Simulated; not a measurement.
# How much do the gradients of TiO2 with fluorine replacing O depend on the method?

Cell: a supercell of TiO2 (space group C2/m) built from a Materials Project structure (computed, not necessarily an observed phase), with the ions relaxed around the defect (PBE).

```cif
data_Ti16O31F
_symmetry_space_group_name_H-M 'Cm'
_symmetry_Int_Tables_number 8
_cell_length_a 13.2324
_cell_length_b 7.5339
_cell_length_c 12.1563
_cell_angle_alpha 90.000
_cell_angle_beta 104.430
_cell_angle_gamma 90.000
loop_
_atom_site_label
_atom_site_type_symbol
_atom_site_symmetry_multiplicity
_atom_site_Wyckoff_symbol
_atom_site_fract_x
_atom_site_fract_y
_atom_site_fract_z
Ti1 Ti 2 a 0.9576 0.0000 0.1944
Ti2 Ti 2 a 0.4573 0.0000 0.1929
Ti3 Ti 4 b 0.2057 0.7506 0.6946
Ti5 Ti 2 a 0.3121 0.0000 0.8978
Ti6 Ti 2 a 0.8062 0.0000 0.9003
Ti7 Ti 4 b 0.0546 0.2504 0.3994
Ti9 Ti 2 a 0.0367 0.0000 0.7931
Ti10 Ti 2 a 0.5485 0.0000 0.8052
Ti11 Ti 4 b 0.7937 0.2454 0.3072
Ti13 Ti 2 a 0.6961 0.0000 0.1002
Ti14 Ti 2 a 0.2011 0.0000 0.1144
Ti15 Ti 4 b 0.9437 0.7452 0.5989
F F 2 a 0.1517 0.0000 0.9433
O18 O 2 a 0.6568 0.0000 0.9419
O19 O 4 b 0.9052 0.2520 0.4417
O21 O 2 a 0.0342 0.0000 0.3606
O22 O 2 a 0.5327 0.0000 0.3599
O23 O 4 b 0.2841 0.7507 0.8620
O25 O 2 a 0.9357 0.0000 0.8647
O26 O 2 a 0.4392 0.0000 0.8680
O27 O 4 b 0.6854 0.2467 0.3676
O29 O 2 a 0.8452 0.0000 0.0582
O30 O 2 a 0.3405 0.0000 0.0566
O31 O 4 b 0.0936 0.7520 0.5582
O33 O 2 a 0.8056 0.0000 0.2649
O34 O 2 a 0.3006 0.0000 0.2641
O35 O 4 b 0.0550 0.7499 0.7635
O37 O 2 a 0.0668 0.0000 0.1331
O38 O 2 a 0.5646 0.0000 0.1311
O39 O 4 b 0.3146 0.7534 0.6338
O41 O 2 a 0.1939 0.0000 0.7405
O42 O 2 a 0.6943 0.0000 0.7362
O43 O 4 b 0.9448 0.2504 0.2354
O45 O 2 a 0.9624 0.0000 0.6376
O46 O 2 a 0.4666 0.0000 0.6378
O47 O 4 b 0.7164 0.2489 0.1392
```

One atom of each set is listed; the run and its k-mesh use a cell of 48 atoms with edges of 7.61, 7.61, 15.58 Å.

First run. Computed with an electronic-structure code: DFT, PBE, plane waves and PAW, scalar-relativistic, 420 eV cutoff, Γ-centred 3×3×2 k-points, Fermi–Dirac smearing 0.01 eV, cell charge +1.

```csv
site,V_zz (10²¹ V/m²),η
Ti2,0.71,0.38
Ti3,-0.75,0.51
Ti9,3.88,0.04
Ti11,1.21,0.48
Ti14,5.85,0.34
F,6.76,0.43
O22,2.67,1.00
O26,1.45,0.59
O38,1.21,0.89
O39,1.04,0.60
O41,-2.01,0.55
O45,3.02,0.87
O46,2.61,0.82
O47,-2.74,0.83
```

Second run. The same atoms and settings, except that the functional is r2SCAN and the cutoff is 500 eV.

(1) Given the first result, estimate the second.

Results:

(1) 

| site | V_zz | η | change of V_zz |
| --- | --- | --- | --- |
| Ti2 | 0.85 | 0.35 | +0.14 |
| Ti3 | -0.79 | 0.21 | -0.04 |
| Ti9 | 3.80 | 0.03 | -0.08 |
| Ti11 | 1.17 | 0.61 | -0.04 |
| Ti14 | 5.75 | 0.37 | -0.10 |
| F | 6.70 | 0.42 | -0.06 |
| O22 | -2.96 | 0.88 | – |
| O26 | 1.75 | 0.54 | +0.30 |
| O38 | 1.50 | 0.77 | +0.29 |
| O39 | 1.32 | 0.52 | +0.28 |
| O41 | -1.96 | 0.60 | +0.05 |
| O45 | -3.11 | 0.94 | – |
| O46 | 2.76 | 0.94 | +0.15 |
| O47 | -3.03 | 0.75 | -0.29 |

The largest change of V_zz along a kept axis is on O26, from 1.45 to 1.75. In per cent, |V_zz| changes by -3 to +21 on Ti, -1 on F, -2 to +27 on O (all sites that start above 0.5, bar those whose gradient vanishes or changes sign or whose main axis turns by over 40°). Where |V_zz| stays above 0.1 and the axes keep their order, η moves most on Ti3, from 0.51 to 0.21. On O45, O22 the largest principal value lies along another axis in the second run, so the two V_zz can't be compared directly. The table leaves out 22 of the 36 sites, with |V_zz| up to 3.41; their tensors move by 0.29 at most along any direction. The statements above cover all sites.

The defect repeats with the cell of 48 atoms, so it feels its images: sites between two images don't show the values beside a lone defect, and zeros or small values of η there can come from the images' arrangement. O and Ti carry a gradient in the pure host already, so the values there aren't the defect's effect alone. The relaxation keeps the site symmetry m of the start, so the impurity can move only within its mirror plane; a start off the site could end lower. A uniform background compensates the cell's charge.

Run times: of two timed runs behind this (inputs of 48 atoms), the shorter took 2.8 min of wall time and the longer 8.2 min, on 4 threads of Arm Neoverse V1. Launch command: `dft run input.yaml --threads 4 --pin off --max-ram 8192MiB --backend cpu --events-out ev --progress --plain --runs-dir out`. The machines were shared with other jobs. The program was a development build.
